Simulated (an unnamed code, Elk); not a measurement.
## GdZn: Fourier components of the all-electron density

```
Gd Zn
1.0
     3.61800    0.00000    0.00000
     0.00000    3.61800    0.00000
     0.00000    0.00000    3.61800
Gd Zn
1 1
Cartesian
  0.0000 0.0000 0.0000
  1.8090 1.8090 1.8090
```

Atom numbers follow the list: Gd1, Zn2.

The conventional cell has a = 3.618 Å, b = 3.618 Å, c = 3.618 Å, α = 90.00°, β = 90.00°, γ = 90.00°. Gd (atom 1) has 8 Zn at 3.13 Å as nearest neighbours. Zn (atom 2) is surrounded by 8 Gd at 3.13 Å.

The cell is COD entry 1522091, as deposited and not checked against the literature; nothing was relaxed.

Semilocal functionals without a Hubbard term describe localised f shells poorly; where the shell is localised, the real material differs.

Runs of this kind can end on a higher state of the open shell or of the magnetic order, so this needn't be the ground state of the method.

Spin–orbit coupling is left out, though it moves levels of the heavy atoms by tenths of an eV or more.

Theory: Elk 11.2.3 with local patches, DFT, PBE, all-electron APW+lo, Dirac cores, scalar-relativistic bands.

Numerical set-up: a Γ-centred 9×9×9 k mesh, Fermi–Dirac smearing of 0.0272 eV, R·Kmax = 8 on the mean sphere radius, lmax = 10, spin-polarised from start moments Gd1 up, ending with a cell moment of 7.35 μB; the unnamed code's LAPW agrees with Elk's plain run of this crystal in finding no gap and within 0.2 μB a magnetic atom in the moment (where the two part, Elk's levels and gaps are left out).

|F| is in electrons for the cell listed above (2 atoms), for atoms at rest (no thermal factor, no anomalous dispersion); h k l refer to that cell's reciprocal vectors, one member of each set of equal d and |F|.

Question: List the first reflections with d and |F|.

Answer: 
```tsv
h k l	count	d (Å)	sin θ/λ (1/Å)	F modulus (e)
1 0 0	6	3.6180	0.138	30.30
1 -1 0	12	2.5583	0.195	77.10
1 1 1	8	2.0889	0.239	27.32
0 0 2	6	1.8090	0.276	68.79
1 2 0	24	1.6180	0.309	25.12
1 -2 1	24	1.4770	0.339	62.86
0 2 -2	12	1.2792	0.391	58.26
0 3 0	6	1.2060	0.415	22.49
1 -2 2	24	1.2060	0.415	22.48
3 1 0	24	1.1441	0.437	54.55
1 -3 1	24	1.0909	0.458	21.62
2 -2 -2	8	1.0444	0.479	51.46
```

Question: What is F(000)?

Answer: The number of electrons in the cell, 94.

Wall-clock times with 2 atoms in the input: unnamed code, 77 s on one thread of Arm Neoverse V1. The times give a sense of scale. Some hosts were shared with other jobs. The unnamed code was a development build.
